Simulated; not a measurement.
Crystal: YbSi2.

```xyz
3
Lattice="3.7710 0.0000 0.0000 -1.8855 3.2658 0.0000 0.0000 0.0000 4.0980" Properties=species:S:1:pos:R:3 pbc="T T T"
Yb    0.0000    0.0000    0.0000
Si    1.8855    1.0886    2.0490
Si    0.0000    2.1772    2.0490
```

Base run:

```yaml
Program: an electronic-structure code
Functional: PBEsol
Potentials_or_basis: built-in PAW
Cutoff: "420 eV (not typed: the program's choice for these potentials)"
k_mesh: 8 × 8 × 7
Occupations: fermi-dirac, width 0.05 eV
Spin: collinear spin, ferromagnetic start
Starting_moments: "[1.0, 0.0, 0.0] μB"
Hubbard_terms: Yb f U = 5 eV
```

Its results: band gap on the k mesh none (metal or under the smearing width); pressure 13.5 GPa; net moment 0.00 μB per cell.

**Question.** After a change of settings the same cell gave: band gap on the k mesh none (metal or under the smearing width); pressure 12.6 GPa; net moment 0.00 μB per cell. Which change was it?
A. hubbard terms from Yb f U = 5 eV to Yb f U = 6 eV
B. hubbard terms from Yb f U = 5 eV to Yb f U = 3 eV
C. hubbard terms from Yb f U = 5 eV to none; hubbard projectors from ortho-atomic (the default) to none

**Answer.** B.

Caveats: the magnetic or orbital state may not be the lowest; spin-orbit coupling is left out, which moves the levels of the heavy elements; the PAW data sets come from PBE, with cores solved anew for the run's functional, which leaves a small shift of forces and pressure.

Time and hardware: 8 timed runs behind this (inputs of 3 atoms) took 21 s to 2.9 min of wall time each (median 2.4 min), on 2 threads of Intel Xeon at 2.5 GHz (Skylake/Cascade Lake). Launch command: `dft run input.yaml --threads 2 --pin off --max-ram 5632MiB --backend cpu --events-out ev --progress --plain --runs-dir out`. The hosts were shared, so the times are rough. The program was a development build.
